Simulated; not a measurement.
# GaNi: pressure against volume per atom

Results calculated with an electronic-structure code, not measured. Periodic Kohn-Sham DFT of a crystal at fixed atoms; pressure and stress are positive in compression; the energy is the free energy less that of spherical unpolarised free atoms; site moments are those in the method's own spheres, positive along +z.

Cell of the first row (space group Pm-3m, No. 221):
```
CELL_PARAMETERS angstrom
2.81930 0.00000 0.00000
0.00000 2.81930 0.00000
0.00000 0.00000 2.81930
ATOMIC_POSITIONS crystal
Ga 0.00000 0.00000 0.00000
Ni 0.50000 0.50000 0.50000
```

Settings of every row: method frozen-core PAW; functional PBE; relativity scalar; k mesh 14x14x14; filling fermi-dirac; smearing width 0.05 eV; wave cutoff 420 eV; paw set soft_2.

Atom start moment: 0 on all atoms.

Limits: the cell comes from a prototype or a list of computed structures and needn't be the stable phase.

```
row  volume per atom (Å³)  pressure (GPa)
  1                11.205          20.281
  2                11.676          11.053
  3                11.914           7.103
  4                12.152               ?
  5                12.629          -2.396
```

Question: what pressure should row 4 give?

Worked fit of pressure. Take u = (V_r/V)^(2/3) − 1 with V_r = 11.795 Å³ an atom, which is twice the finite (Eulerian) strain; such expansions in the strain, on which the Birch-Murnaghan equation of state is built, carry the rest volume and the bulk modulus. The shown rows have u = 0.0348, 0.00678, -0.00667, -0.04453. Least squares give pressure = 9.0238 + 294.063 × u + 844.86 × u² GPa; a straight line predicts inner rows, each left out in turn, worse (root mean square 0.86 against 0.0066 GPa). The rows lie off it by 0.001, -0.003, 0.003, 0.000. The pressure vanishes at u = -0.0340, or V = 12.42 Å³ an atom, and there the bulk modulus at fixed shape and fractions is B = −V dP/dV = (2/3)(1 + u) dP/du = 152 GPa. The withheld row has u = -0.01968, so the fit gives 9.0238 + 294.063 × (-0.01968) + 844.86 × (-0.01968)² = 3.564 GPa.

The calculation gave 3.573 GPa. The fit lies 0.009 GPa (0.04 % of the column's range) below it; its largest miss of a shown row is 0.003 GPa.

Cost: 5 timed runs behind this (inputs of 2 atoms) took 5 to 24 s of wall time each (median 5 s), on one thread of Arm Neoverse V1. Launch command: `dft run input.yaml --threads 1 --pin off --max-ram 2048MiB --backend cpu --events-out ev --progress --plain --runs-dir out`. The hosts were shared, so the times are rough. The program was a development build.
